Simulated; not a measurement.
Simulated. Plane-wave DFT: an element X is put into a periodic supercell of the crystal below and the atoms relax. X is one of the candidates, and is told by the neutral defect's formation energy over the elements (uncorrected), its moments where the run had spin, and its relaxed neighbours, eight at most.

```
cell
1.0
     3.9725    0.0000    0.0000
     0.0000    2.8904    2.9154
     0.0000   -2.8904    2.9154
Ba Ti O
1 1 3
Direct
  0.0000 0.0083 0.0083
  0.5000 0.5245 0.5245
  0.5000 0.9732 0.4899
  0.5000 0.4899 0.9732
  0.0000 0.4841 0.4841
```

host atoms in supercell: 30
functional: PBE
wave cutoff: 420 eV
k mesh: 2, 2, 2
k shift: 0.5, 0.5, 0.5 mesh steps
gaussian smearing: 0.02 eV
start displacement: 0 angstrom
electrons started on: no chosen atoms
candidate elements: C, F, Cu, Se, Nb, Pb
found formation energy: 5.502 eV
found largest move from host sites: 0.414 angstrom

```tsv
supercell vector	supercell times a (host cell vectors)	supercell times b (host cell vectors)	supercell times c (host cell vectors)
A	1	-1	-1
B	-1	-1	-1
C	0	1	-2
```

```json
{"change element": "X", "change kind": "on O", "change place a (host cell vectors)": "0.5", "change place b (host cell vectors)": "-0.0268", "change place c (host cell vectors)": "-2.5101"}
```

```tsv
found neighbour element	found neighbour distance (angstrom)
Ti	2.341
Ti	2.362
Ba	2.901
Ba	2.901
O	2.97
O	2.97
O	2.994
O	2.994
```

**Question.** Which element is X?

**Answer.** Se.

Caveats: the atoms kept the symmetry of the start, so a distorted state could lie lower; the supercell is small.

Time and hardware: 4 timed runs behind this (inputs of 5 to 30 atoms) took 3.6 to 48 s of wall time each, on 8 threads of Arm Neoverse V1. For example: PBE single point (30 atoms), 3.6 s; PBE cell relaxation (5 atoms), 17 s; PBE relaxation (30 atoms), 48 s. The times give a sense of scale, and aren't a controlled comparison. The machines were shared, and the program was a development build.
